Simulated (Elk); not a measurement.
**MgO: equation of state with PBEsol**

Crystal: MgO.

```
Mg O
1.0
     0.00000    2.09700    2.09700
     2.09700    0.00000    2.09700
     2.09700    2.09700    0.00000
Mg O
1 1
Direct
  0.00000 0.00000 0.00000
  0.50000 0.50000 0.50000
```

The cell is a database's computed one.

- Program: Elk 11.2.3 (patched build)
- Task: equation of state
- Functional: PBEsol
- Potentials or basis: APW+lo converged
- rgkmax: 10
- k mesh: 11 × 11 × 11
- Occupations: fermi-dirac, width 0.05 eV
- Spin: no spin polarisation
- Local orbitals added to the species files: ["Mg d"]
- Muffin-tin radii: Mg 2.03, O 1.66 bohr
- gmaxvr: 20
- lmaxapw: 10
- lmaxo: 8
- nrmtscf: 1.5
- nxlo: 2
- lorbcnd: yes
- nempty: 8
- epspot: 1e-06
- epsengy: 1e-05
- maxscl: 120
- tforce: yes

- Equilibrium volume: 9.36 Å³/atom
- Bulk modulus: 157 GPa
- Pressure derivative of the bulk modulus: 4.1

Energy against volume, from the lowest point:
| volume (Å³/atom) | energy (meV/atom) |
| --- | --- |
| 8.668 | 28.33 |
| 8.853 | 14.63 |
| 9.037 | 5.63 |
| 9.221 | 0.89 |
| 9.406 | 0.00 |
| 9.590 | 2.58 |
| 9.775 | 8.31 |

All runs of the series together: 2.8 min on 4 threads of Arm Neoverse V2 (shared host).
